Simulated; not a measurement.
## What DFT gives for HgF$_{2}$

```
Hg F
1.0
     0.00000    2.78143    2.78143
     2.78143    0.00000    2.78143
     2.78143    2.78143    0.00000
Hg F
1 2
Direct
  0.00000 0.00000 0.00000
  0.25000 0.25000 0.25000
  0.75000 0.75000 0.75000
```

Method: PBE, no spin polarisation; PAW, plane waves to 420 eV, 8×8×8 Γ-centred mesh, fermi-dirac occupations (width 0.1 eV), atoms fixed.

Electronic structure: The gap is 0.94 eV, direct at the points sampled.
Forces: The forces vanish by the symmetry of the sites.
Formation energy: -1.39 eV an atom against the elements' usual phases (free molecules for gases, crystals otherwise, with no correction for O₂ or N₂), so it is bound against them; other compounds may still compete. Relaxing would lower it.
Stress: The pressure is 4.2 GPa (compression positive), so with the atoms held at these fractions the cell would first expand.
Charges: Bader charges in e: Hg +1.31, F -0.65. In the mean Hg gives up most and F takes most.

Origin: a database entry at a rescaled volume. Caveats: no spin-orbit coupling, which can shift this gap by tenths of an eV.

Run time: the run behind this (3 atoms in its input) took 12 s (wall time) on one thread (processor not recorded). The program was a development build.
